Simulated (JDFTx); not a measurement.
A run of JDFTx 1.7.0 (patched build) is set up as follows.

File SiC.in:

```
lattice \
    0.0000000000     2.1790000000     2.1790000000 \
    2.1790000000     0.0000000000     2.1790000000 \
    2.1790000000     2.1790000000     0.0000000000
latt-scale 1.889726124626 1.889726124626 1.889726124626
coords-type Lattice
ion Si     0.0000000000     0.0000000000     0.0000000000 1
ion C      0.7500000000     0.7500000000     0.7500000000 1

ion-species pseudo/Si.upf
ion-species pseudo/C.upf
elec-cutoff 50 400
elec-ex-corr mgga-x-r2scan mgga-c-r2scan
kpoint-folding 10 10 10
elec-smearing Fermi 0.0018374661
elec-n-bands 9
electronic-SCF nIterations 100 energyDiffThreshold 1e-09
electronic-minimize nIterations 30 energyDiffThreshold 1e-7
converge-empty-states yes
forces-output-coords Cartesian

dump-name run.$VAR
dump End Ecomponents EigStats BandEigs Kpoints Forces Stress ElecDensity KEdensity
```

Potentials or basis: SG15-PBE-1.2 with smoothed tails.

Run with:

```console
$ jdftx -c 1 -i SiC.in -o SiC.out
```

(1) Predict the pressure.

(2) Estimate the band gap on the k mesh.

## Answers

(1) 1.2 GPa.

(2) 1.72 eV, indirect (least direct gap 5.08 eV).

Caveat: the potentials were made for another functional, which shifts forces and pressure.

**Measured values to compare with.**

“Insight into the structural, elastic and electronic properties of a new orthorhombic 6O-SiC polytype”, 2020, pmc:7200658 quotes, for a bulk crystal of SiC: band gap 2.4 eV (indirect).

Against the measured gap of SiC, 2.4 eV (indirect; quoted in “Insight into the structural, elastic and electronic properties of a new orthorhombic 6O-SiC polytype”, 2020, pmc:7200658), the calculated 1.72 eV is off by -0.68 eV. The value is that of r2SCAN on a finite k mesh, which can miss the band edges, without temperature or zero-point motion.

Timing: the r2SCAN single point behind this (2 atoms in its input) took 1.8 min on one thread of AMD EPYC 7R43 (Zen 3). The host was shared with other jobs.
